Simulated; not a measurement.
**Varying the input for ScAs**

The reference input for the program (plane-wave DFT with PAW):

```yaml
crystal:
  lattice:
    - [0.0, 2.7411273886, 2.7411273886]
    - [2.7411273886, 0.0, 2.7411273886]
    - [2.7411273886, 2.7411273886, 0.0]
  atoms:
    - { symbol: Sc, position: [0.0, 0.0, 0.0] }
    - { symbol: As, position: [0.5, 0.5, 0.5] }
basis:
  ecutwfc: 420
kpoints:
  mp_grid: { grid: [8, 8, 8] }
hamiltonian:
  xc: pbe
scf:
  occupations: { method: gaussian, width: 0.1 }
output:
  forces: true
  stress: true
  eigenvalues: true
```

Command:

```bash
dft run input.yaml --threads 1 --pin off --max-ram 1331MiB --backend cpu --events-out ev --progress --plain --runs-dir out
```

The run converges in 6 SCF iterations on 29 irreducible k-points: pressure 0.10 GPa, no gap.

The inputs are trials, many of them unsound on purpose. Their numbers show the effect of the settings and aren't properties of the material. Each trial's input is given as a difference from the reference's; energies are extrapolated to zero smearing where there is one, and pressure is positive in compression.

Trial 1:

```diff
 scf:
+  n_extra_bands: 0
+  mixing: { algorithm: anderson, beta: 0.84, ndim: 3 }
+  initial_density: { chi_scale: 0, normalization: atom }
+  max_iter: 67
```

The program refuses the input:

```text
Error: inconsistent input (scf.n_extra_bands, scf.occupations.method): n_bands = 13 leaves no empty band above the 13 bands per channel that the deck's 26 electrons occupy, and the occupations search for the Fermi level (a smearing at a finite width, or tetrahedra): a level found among occupied bands alone can fill a metal as an insulator …
```

Next try, with these keys changed back:

```diff
 scf:
-  n_extra_bands: 0
```

The run converges in 8 SCF iterations on 29 irreducible k-points: the reference's energy to 0.01 meV per atom, pressure 0.10 GPa, no gap.

Trial 2:

```diff
 hamiltonian:
-  xc: pbe
+  xc: revpbe
 scf:
+  max_iter: 15
+  convergence: { dr2_threshold: "1e-23 eV" }
```

The run converges in 13 SCF iterations on 29 irreducible k-points: pressure 1.86 GPa, no gap.

Trial 3:

```diff
 hamiltonian:
+  hubbard:
+    sites: [{ species: Sc, l: d, u: 5.7, j: 0.59 }]
+    projectors: ortho-atomic
```

The run converges in 9 SCF iterations on 29 irreducible k-points: pressure 7.97 GPa, no gap. It warns that the count of filled bands differs between k-points. Under a U the state reached may not be the lowest.

Trial 4:

```diff
 crystal:
   atoms:
-    - { symbol: Sc, position: [0.0, 0.0, 0.0] }
+    - { symbol: Sc, position: [0.0, 0.0, 0.0], spin: 0.1 }
 basis:
-  ecutwfc: 420
+  ecutwfc: "49 Ry"
 kpoints:
-  mp_grid: { grid: [8, 8, 8] }
+  mp_grid: { grid: [4, 4, 4] }
 scf:
+  lower_state_search: "off"
 output:
+  populations: true
+magnetization:
+  spin_polarized: true
```

The run converges in 13 SCF iterations on 8 irreducible k-points: energy 14.6 meV per atom above the reference, pressure 0.29 GPa, no gap, cell moment 0.00 μB. It warns that the count of filled bands differs between k-points; that the starting moments were lost.

Trial 5:

```diff
 kpoints:
-  mp_grid: { grid: [8, 8, 8] }
+  mp_grid: { grid: [9, 8, 1], shift: [0.5, 0.5, 0] }
 scf:
+  mixing: { algorithm: msr1, beta: 0.26, ndim: 4, preconditioner: kerker_dos }
+  initial_density: { chi_scale: 0, normalization: atom }
+  max_iter: 62
```

The run converges in 10 SCF iterations on 36 irreducible k-points: energy 766 meV per atom above the reference, pressure 4.44 GPa, no gap. It warns that the mesh lowers the symmetry.

Trial 6 (left-handed cell):

```diff
 crystal:
   lattice:
-    - [0.0, 2.7411273886, 2.7411273886]
-    - [2.7411273886, 0.0, 2.7411273886]
-    - [2.7411273886, 2.7411273886, 0.0]
+    - [2.7411273886, 0.0, 2.7411273886]
+    - [0.0, 2.7411273886, 2.7411273886]
+    - [2.7411273886, 2.7411273886, 0.0]
 scf:
+  mixing: { ndim: 12 }
+  initial_density: { chi_scale: 0, normalization: atom }
+  max_iter: 63
 output:
-  eigenvalues: true
+  eigenvalues: false
```

The run converges in 7 SCF iterations on 29 irreducible k-points: the reference's energy to 0.01 meV per atom, pressure 0.10 GPa.

Trial 7:

```diff
 basis:
-  ecutwfc: 420
+  ecutrho_ratio: 3
 kpoints:
-  mp_grid: { grid: [8, 8, 8] }
+  mp_grid: { kspacing: 0.95 }
 hamiltonian:
+  dispersion: d4
+  pseudopotentials: { kind: nc }
 scf:
-  occupations: { method: gaussian, width: 0.1 }
+  occupations: { method: fermi_dirac, width: "100 K" }
+  max_iter: 100
```

The run converges in 7 SCF iterations on 4 irreducible k-points: at 1143 eV, the cutoff that these potentials take when none is typed, pressure -2.22 GPa, no gap. It warns that the density cutoff lies under the recommended one.

Trial 8:

```diff
 basis:
+  ecutrho_ratio: 2
 kpoints:
-  mp_grid: { grid: [8, 8, 8] }
+  mp_grid: { grid: [1, 1, 1] }
 scf:
+  mixing: { beta: 0.14, preconditioner: kerker_dos }
+  initial_density: { chi_scale: 0, normalization: atom }
+  max_iter: 84
```

The run converges in 29 SCF iterations on 1 irreducible k-point: energy 8.58 eV per atom above the reference, pressure 59.02 GPa. It warns that the density cutoff lies under the recommended one.

Trial 9 (volume scaled):

```diff
 crystal:
   lattice:
-    - [0.0, 2.7411273886, 2.7411273886]
-    - [2.7411273886, 0.0, 2.7411273886]
-    - [2.7411273886, 2.7411273886, 0.0]
+    - [0.0, 2.7374676681, 2.7374676681]
+    - [2.7374676681, 0.0, 2.7374676681]
+    - [2.7374676681, 2.7374676681, 0.0]
```

The run converges in 6 SCF iterations on 29 irreducible k-points: energy 0.14 meV per atom above the reference, pressure 0.45 GPa, no gap.

Trial 10:

```diff
 crystal:
   lattice:
-    - [0.0, 2.7411273886, 2.7411273886]
-    - [2.7411273886, 0.0, 2.7411273886]
-    - [2.7411273886, 2.7411273886, 0.0]
+    - [0.0, 2.9606431697, 2.9606431697]
+    - [2.9606431697, 0.0, 2.9606431697]
+    - [2.9606431697, 2.9606431697, 0.0]
+  symmetry: { time_reversal: false }
 kpoints:
-  mp_grid: { grid: [8, 8, 8] }
+  mp_grid: { grid: [2, 2, 2] }
 hamiltonian:
+  hubbard: { sites: [{ species: Sc, l: d, u_eff: 2.0 }] }
 scf:
-  occupations: { method: gaussian, width: 0.1 }
+  occupations: { method: fixed }
+  lower_state_search: "off"
+  max_iter: 80
+  convergence: { dr2_threshold: "1e-4 eV" }
```

The program refuses the input:

```text
Error: inconsistent input (crystal.symmetry.time_reversal, crystal.symmetry.detect): time_reversal: false is refused where crystal.symmetry.detect is not typed false — with detection left on, false cannot take time reversal from the run: detection, or the section that takes its place, decides whether it is kept …
```

Next try, with these keys changed back:

```diff
 crystal:
   lattice:
-    - [0.0, 2.9606431697, 2.9606431697]
-    - [2.9606431697, 0.0, 2.9606431697]
-    - [2.9606431697, 2.9606431697, 0.0]
+    - [0.0, 2.7411273886, 2.7411273886]
+    - [2.7411273886, 0.0, 2.7411273886]
+    - [2.7411273886, 2.7411273886, 0.0]
```

The message stays the same; the change is kept.

Next try, with these keys changed back:

```diff
 crystal:
-  symmetry: { time_reversal: false }
```

It warns that the SCF threshold is loose for the forces; that the bands looked metallic on the way; that the SCF threshold is loose for the stress. The run stops unconverged after 80 SCF iterations:

```text
Error: did not converge after 80 iterations: dr2 = 8.42e-3 (threshold 1.00e-4), under the density mixer `msr1`, which `scf.mixing.algorithm: auto` chose by the deck's other keys (type `scf.mixing.algorithm: msr1` to keep it); at k-index 0, counted from 0 in this SCF's own list of k-points …
```

Next try, with these keys changed back:

```diff
 scf:
-  occupations: { method: fixed }
+  occupations: { method: gaussian, width: 0.1 }
```

The run converges in 5 SCF iterations on 3 irreducible k-points: pressure 1.50 GPa, no gap. It warns that the count of filled bands differs between k-points; that the SCF threshold is loose for the forces; that the SCF threshold is loose for the stress.

Timing: 12 of the runs behind this (inputs of 2 atoms; 1 unconverged or failed) lasted 1.6 to 5.8 s of wall time each (median 3 s), on one thread (processor not recorded). For example: PBE+D4 single point, 2.5 s; PBE single point (7 runs), 1.6 to 5.8 s each; PBE+U single point (2 runs), 2.4 to 4.5 s each; revPBE single point, 3.8 s. The times give a sense of scale, and aren't a controlled comparison. The program was a development build.
